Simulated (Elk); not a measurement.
Sb: changing the volume of the cell

```cif
data_structure
_symmetry_space_group_name_H-M 'I4/mmm'
_symmetry_Int_Tables_number 139
_cell_length_a 3.1531
_cell_length_b 3.1531
_cell_length_c 5.4239
_cell_angle_alpha 90.000
_cell_angle_beta 90.000
_cell_angle_gamma 90.000
_cell_volume 53.92
loop_
_atom_site_label
_atom_site_type_symbol
_atom_site_symmetry_multiplicity
_atom_site_Wyckoff_symbol
_atom_site_fract_x
_atom_site_fract_y
_atom_site_fract_z
_atom_site_occupancy
Sb1 Sb 2 a 0.00000 0.00000 0.00000 1
```

This isn't the form of Sb at room conditions, which is rhombohedral.

Kept alike: task band structure; functional PBEsol; k mesh 12 × 12 × 12; occupations fermi-dirac, width 0.05 eV; no spin polarisation. Program: Elk, all-electron APW+lo. The mesh is that of the run's cell of 1 atom. No spin-orbit coupling.

```csv
"volume of cell, f (times the cell shown)",free energy over the lowest row (meV/atom)
0.85,128.16
0.9,42.38
0.95,3.38
1,0.00
1.05,22.78
1.1,65.75
```

The cell shown is the unstrained one; x, y and z are its Cartesian axes; atoms keep their fractions. For a metal such a mesh leaves the last digits unconverged.

The free energy is lowest at 1, and 128.16 meV an atom higher at 0.85.

Time and hardware: 6 timed runs behind this (PBEsol band structure) took 26 to 27 s of wall time each (median 26 s), on 2 threads of Arm Neoverse V2. Launch command: `OMP_NUM_THREADS=2 elk`. The hosts were shared with other jobs.
